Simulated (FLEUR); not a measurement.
# MnRh under changes of volume

One of the cells (14.103 Å³/atom); the others are scaled copies at fixed shape and fractional positions:

```
Rh Mn
1.0
     3.04400    0.00000    0.00000
     0.00000    3.04400    0.00000
     0.00000    0.00000    3.04400
Rh Mn
1 1
Direct
  0.50000 0.50000 0.50000
  0.00000 0.00000 0.00000
```

| Item | Value |
| --- | --- |
| Program | FLEUR MaX-R8.1 (later development tree) |
| Functional | r2SCAN |
| Potentials or basis | all-electron |
| Basis | FLAPW |
| Kmax | 4.76 1/bohr |
| k mesh | 9 × 9 × 9 |
| Occupations | fermi-dirac, width 0.05 eV |
| Spin | collinear spin, ferromagnetic start |
| Starting moments | [0.601, 4.0] μB |

| volume (Å³/atom) | energy over the lowest point (meV/atom) | moment (μB per cell) |
| --- | --- | --- |
| 13.257 | 10.65 | 4.10 |
| 13.539 | 0.00 | 4.10 |
| 14.103 | 0.79 | 4.14 |
| 14.667 | ? | ? |
| 14.949 | 43.22 | 4.29 |

Problem. What does the run at 14.667 Å³/atom give?

Solution. Energy over the lowest point 24.65 meV/atom; moment 4.23 μB per cell.

Worked out: A Birch-Murnaghan fit of order 2 (a polynomial in V^(-2/3)) to the other rows has its minimum at 13.81 Å³/atom with B0 = V·E''(V) = 179 GPa. It gives 24.14 meV/atom at 14.667 Å³/atom, against the run's 24.65. A parabola through the other rows of the moment, of slope 0.2 μB per Å³/atom there, gives 4.23 μB, against the run's 4.23.

Energies are extrapolated to zero smearing.

Caveats: the meta-GGA is that of a development version, with a GGA for the radial functions and cores and without core tails.

Time and hardware: 5 timed runs behind this (r2SCAN equation of state; inputs of 2 atoms) needed 2.4 to 3 min of wall time each (median 2.6 min), on one thread of Intel Xeon at 2.7 GHz. Launch command: `inpgen -f crystal.txt -profile fastHighL; fleur_MPI -warn_only`. The hosts were shared with other jobs, which can slow a run.
